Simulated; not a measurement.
GdIn: frozen-core PAW against all-electron methods

```yaml
crystal:
  lattice:
    - [3.83809, 0.00000, 0.00000]
    - [0.00000, 3.83809, 0.00000]
    - [0.00000, 0.00000, 3.71191]
  atoms:
    - { symbol: Gd, position: [0.00000, 0.00000, 0.00000] }
    - { symbol: In, position: [0.50000, 0.50000, 0.50000] }
```

Atoms are numbered in the order listed.

Structure from Materials Project entry mp-19819 (possibly hypothetical), not relaxed further.

Semilocal functionals without a Hubbard term describe localised f shells poorly; where the shell is localised, the real material differs.

The magnetic state is the one reached from the start moments; no search over orders was made, so it needn't be the ground state.

Spin–orbit coupling is left out, though it moves levels of the heavy atoms by tenths of an eV or more.

Levels of theory: DFT, PBEsol, PAW with the program's default frozen-core files, scalar-relativistic; DFT, PBEsol, all-electron LAPW, scalar-relativistic.

For PAW: a Γ-centred 9×9×9 k mesh, Fermi–Dirac smearing of 0.05 eV, cutoff 420 eV, spin-polarised from start moments Gd1 7 μB; the PAW files were made with PBE, and the program remakes their frozen cores for this functional. LAPW targets a basis error of 0.25 meV/atom. The runs share mesh, smearing and spin set-up. Plane-wave (PAW) pressures include the program's estimate of the Pulay term.

Stress and pressure are positive in compression.

Levels count from the Fermi level.

PAW results:

| quantity | PAW |
| --- | --- |
| pressure (GPa) | -2.21 |
| stress xx (GPa) | -2.44 |
| stress zz (GPa) | -1.76 |
| moment of the cell (μB) | 7.202 |
| highest filled spin-up level at M (eV) | -0.845 |
| lowest empty spin-up level at M (eV) | 2.192 |
| highest filled spin-up level at Z (eV) | -0.151 |
| lowest empty spin-up level at Z (eV) | 0.323 |
| highest filled spin-up level at Γ (eV) | -0.660 |
| lowest empty spin-up level at Γ (eV) | 2.944 |

(1) What does LAPW (all electrons) give for the same quantities?

Results:

(1) 
```csv
quantity,LAPW
pressure (GPa),-2.21
stress xx (GPa),-2.44
stress zz (GPa),-1.75
moment of the cell (μB),7.201
highest filled spin-up level at M (eV),-0.843
lowest empty spin-up level at M (eV),2.196
highest filled spin-up level at Z (eV),-0.148
lowest empty spin-up level at Z (eV),0.326
highest filled spin-up level at Γ (eV),-0.657
lowest empty spin-up level at Γ (eV),2.944
```

Of two timed runs behind this (inputs of 2 atoms), the shorter took 31 s of wall time and the longer 1.9 min, on one thread (processor not recorded). Launch command: `dft run input.yaml --threads 1 --pin off --max-ram 3072MiB --backend cpu --events-out ev --progress --plain --runs-dir out`. The program was a development build.
